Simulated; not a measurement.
Notes on SrZnSb2

```yaml
crystal:
  lattice:
    - [23.04938, 0.00000, 0.00000]
    - [0.00000, 4.36988, 0.00000]
    - [0.00000, 0.00000, 4.45988]
  atoms:
    - { symbol: Sb, position: [0.32290, 0.25000, 0.72500] }
    - { symbol: Sb, position: [0.17710, 0.75000, 0.22500] }
    - { symbol: Sb, position: [0.82290, 0.25000, 0.77500] }
    - { symbol: Sb, position: [0.67710, 0.75000, 0.27500] }
    - { symbol: Sb, position: [0.00100, 0.25000, 0.21900] }
    - { symbol: Sb, position: [0.49900, 0.75000, 0.71900] }
    - { symbol: Sb, position: [0.50100, 0.25000, 0.28100] }
    - { symbol: Sb, position: [0.99900, 0.75000, 0.78100] }
    - { symbol: Sr, position: [0.11560, 0.25000, 0.72510] }
    - { symbol: Sr, position: [0.38440, 0.75000, 0.22510] }
    - { symbol: Sr, position: [0.61560, 0.25000, 0.77490] }
    - { symbol: Sr, position: [0.88440, 0.75000, 0.27490] }
    - { symbol: Zn, position: [0.25010, 0.25000, 0.22470] }
    - { symbol: Zn, position: [0.24990, 0.75000, 0.72470] }
    - { symbol: Zn, position: [0.75010, 0.25000, 0.27530] }
    - { symbol: Zn, position: [0.74990, 0.75000, 0.77530] }
```

Method: r2SCAN, no spin polarisation; PAW, plane waves to 500 eV, 2×6×6 Γ-centred mesh, cold occupations (width 0.055 eV), atoms fixed.

Q: What do density and ELF say about some of the short contacts?

A: Sb–Zn at 2.76 Å: least valence density 0.29 e/Å³ and ELF 0.43 there. Sb–Sb at 2.93 Å: least valence density 0.32 e/Å³ and ELF 0.60 there. Zn–Zn at 3.12 Å: least valence density 0.13 e/Å³ and ELF 0.25 there. Both are smooth PAW fields, read partly inside the augmentation spheres.

Q: Which atom feels the largest force, and which way?

A: The largest is on Sb3 (and as large on other atoms): 0.20 eV/Å, components (-0.20, 0.00, 0.00). It makes 52° with the line to a nearest neighbour, Zn16 at 2.76 Å.

Q: Is it stable against the elements?

A: -0.69 eV an atom against the elements' usual phases (free molecules for gases, crystals otherwise, with no correction for O₂ or N₂), so it is bound against them; other compounds may still compete. Relaxing would lower it.

Q: Is the cell too large or too small?

A: The pressure is -0.1 GPa (compression positive), so with the atoms held at these fractions the cell is close to zero pressure.

Q: What happens at the Fermi level?

A: It is a metal, with about 0.73 states/eV a cell as the mean within 0.25 eV of the Fermi level.

Run time: the run behind this (16 atoms in its input) needed 4.3 min of wall time on one thread (processor not recorded). The program was a development build.
